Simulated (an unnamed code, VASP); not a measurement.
**One calculation of TiS, two programs**

```
Ti S
1.0
     3.18919    0.00000    0.00000
    -1.59460    2.76192    0.00000
     0.00000    0.00000    3.17726
Ti S
1 1
Cartesian
  1.5946 0.9206 0.0000
  0.0000 0.0000 1.5886
```

Alike in both runs: functional PBE; k mesh 15 × 15 × 14; occupations gaussian, width 0.1 eV; no spin polarisation.

The unnamed code relaxed the structure, and its values are those at the end. VASP's run is a single point on that final structure, the one shown.

|  | VASP | unnamed code |
| --- | --- | --- |
| version | VASP 6.6.1 | unnamed code |
| potentials or method | VASP PAW PBE potentials, release 64 (Ti_sv, S) | scalar-relativistic, plane waves, PAW |
| plane-wave cutoff (eV) | 520 | 420 |
| valence electrons in the cell | 18 | 18 |

|  | VASP | unnamed code | unnamed code less VASP |
| --- | --- | --- | --- |
| gap on the k mesh at the Fermi level (eV) | none | none | - |
| pressure (GPa) | 9.9 | 9.8 | -0.06 |

A gap of «none» marks a metal or a gap that the smearing closes. With one functional, cell and mesh, what is left measures potentials, basis and numerics.

Time and hardware:

|  | unnamed code | VASP |
| --- | --- | --- |
| wall time | 41 s | not given |
| run on | 1 thread | 1 core |
| processor | not recorded | Intel Xeon 6975P-C (Granite Rapids) |
| launch command | `dft run input.yaml --threads 1 --pin off --max-ram 2560MiB --backend cpu --events-out ev --progress --plain --runs-dir out` | `mpirun -np 1 vasp_std > vasp.out` |

Each run was timed once on a host shared with other jobs, which can slow it. The unnamed code's time covers its whole relaxation, of 4 steps. The unnamed code was a development build.
